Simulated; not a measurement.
**Substitutions in Co**

Level of theory: DFT PBE, scalar-relativistic, plane waves, PAW. Settings: 420 eV cutoff, 18×18×6 k-mesh, Gaussian smearing of 0.10 eV, collinear spin.

Reference structure (relaxed):

```yaml
crystal:
  lattice:
    - [2.49160, 0.00000, 0.00000]
    - [-1.24580, 2.15778, 0.00000]
    - [0.00000, 0.00000, 8.09332]
  atoms:
    - { symbol: Co, position: [0.00000, 0.00000, 0.00000] }
    - { symbol: Co, position: [0.33333, 0.66667, 0.25000] }
    - { symbol: Co, position: [0.00000, 0.00000, 0.50000] }
    - { symbol: Co, position: [0.66667, 0.33333, 0.75000] }
```

Each substitution replaces an element on all its sites; cell and atoms are then relaxed within the symmetry of the start. The crystals needn't be the stable forms of their compositions. Mesh and smearing follow each crystal's size and gap, and collinear spin was kept, from parallel moments, in Co, Ni, Fe alone; the others ran without spin polarisation.

Energies of formation count from the elements' standard states in the same functional (gases as molecules, bromine and mercury as crystals, carbon as graphite, phosphorus as black phosphorus), at zero temperature and without zero-point motion.

Spin-orbit coupling is left out, which matters for the bands and energies of heavy elements.

Rank these by volume per atom, smallest first. Some differ by less than 0.5 %, which is a tie at this accuracy.
A. Co (the start)
B. Ni (Co→Ni)
C. Ba (Co→Ba)
D. Fe (Co→Fe)
E. Mn (Co→Mn)

E (10.71 Å³), A (10.88 Å³), B (10.90 Å³), D (12.05 Å³), C (64.04 Å³).

Rank them by formation energy in this structure, most negative first. Some lie within 10 meV/atom of each other, which is a tie at this accuracy.
A. Ni (Co→Ni)
B. Co (the start)
C. Mn (Co→Mn)
D. Ba (Co→Ba)
E. Fe (Co→Fe)

B (0.004 eV/atom), A (0.012 eV/atom), D (0.016 eV/atom), C (0.073 eV/atom), E (0.180 eV/atom).

Run times: 10 of the runs behind this took 3.5 s to 5.8 min of wall time each (median 56 s), on 1 to 10 threads of various Arm Neoverse and Intel Xeon processors (where recorded). Launch command of the longest: `dft run input.yaml --threads 1 --pin off --max-ram 2560MiB --backend cpu --events-out ev --progress --plain --runs-dir out`. Some hosts were shared, so the times are rough. The program was a development build.
